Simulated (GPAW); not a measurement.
Write an ASE script for GPAW 26.7.0 that does the following.

```yaml
Task: relaxation of cell and atoms
Functional: PBEsol
Dispersion: D4
Potentials_or_basis: PAW data sets generated in the run's folder for this functional
Cutoff: 800 eV
Basis: pw
k_mesh: 10 × 10 × 10
Occupations: fermi-dirac, width 0.05 eV
Spin: no spin polarisation
Maxiter: 150
Optimizer: BFGS
Fmax: 0.02 eV/Å
Max_steps: 60
Convergence: density=1e-05 forces=0.0001
```

ZrC:

```
Zr C
1.0
     0.00000    2.36500    2.36500
     2.36500    0.00000    2.36500
     2.36500    2.36500    0.00000
Zr C
1 1
Direct
  0.50000 0.50000 0.50000
  0.00000 0.00000 0.00000
```

These files were run (other wordings do the same):

run.py

```python
from ase import Atoms
from ase.calculators.mixing import SumCalculator
from ase.filters import FrechetCellFilter
from ase.io import write
from ase.optimize import BFGS
from dftd4.ase import DFTD4
from gpaw import GPAW, PW, setup_paths

setup_paths.insert(0, '.')

atoms = Atoms(['Zr', 'C'],
              cell=[[0.0, 2.365, 2.365],
                    [2.365, 0.0, 2.365],
                    [2.365, 2.365, 0.0]],
              scaled_positions=[[0.5, 0.5, 0.5],
                                [0.0, 0.0, 0.0]],
              pbc=True)

calc = GPAW(mode=PW(800),
            xc='PBEsol',
            kpts={'size': (10, 10, 10), 'gamma': True},
            occupations={'name': 'fermi-dirac', 'width': 0.05},
            nbands=18,
            convergence={'density': 1e-05, 'forces': 0.0001},
            maxiter=150,
            txt='gpaw.txt')
atoms.calc = SumCalculator([calc, DFTD4(method='pbesol')])
opt = BFGS(FrechetCellFilter(atoms), trajectory='relax.traj', logfile='-')
done = opt.run(fmax=0.02, steps=60)
calc.write('gs.gpw')
write('result.traj', atoms)
print('Converged:', done)
print('Cell:', atoms.cell.cellpar().round(4))
print('Volume:', round(atoms.get_volume(), 4))
print(atoms.get_scaled_positions().round(5))
```

Potentials or basis: PAW data sets generated in the run's folder for this functional, pw.

Launch:

```sh
$ gpaw-setup -f PBEsol C Zr
$ OMP_NUM_THREADS=1 python run.py
```

Results of the run:

```json
{
 "Relaxed volume": "12.57 Å³/atom",
 "Relaxed cell": "a = 3.288 Å, b = 3.288 Å, c = 3.288 Å, α = 60.00°, β = 60.00°, γ = 60.00°",
 "Space group after relaxing (to 0.05 Å)": "Fm-3m (No. 225)",
 "Energy gained by relaxing": "23.2 meV/atom",
 "Ionic steps": "4",
 "Pressure after relaxing": "0.0 GPa",
 "Band gap on the k mesh": "none (metal or under the smearing width)",
 "Dispersion energy per atom": "-0.149 eV"
}
```

Caveat: the real-space grid changes only in steps as the cell moves; pairwise dispersion overbinds metals, which lowers pressure and volume.

It took 3.4 min on 1 thread of Intel(R) Xeon(R) Platinum 8488C (Sapphire Rapids) (shared host), peak memory 0.37 GiB.
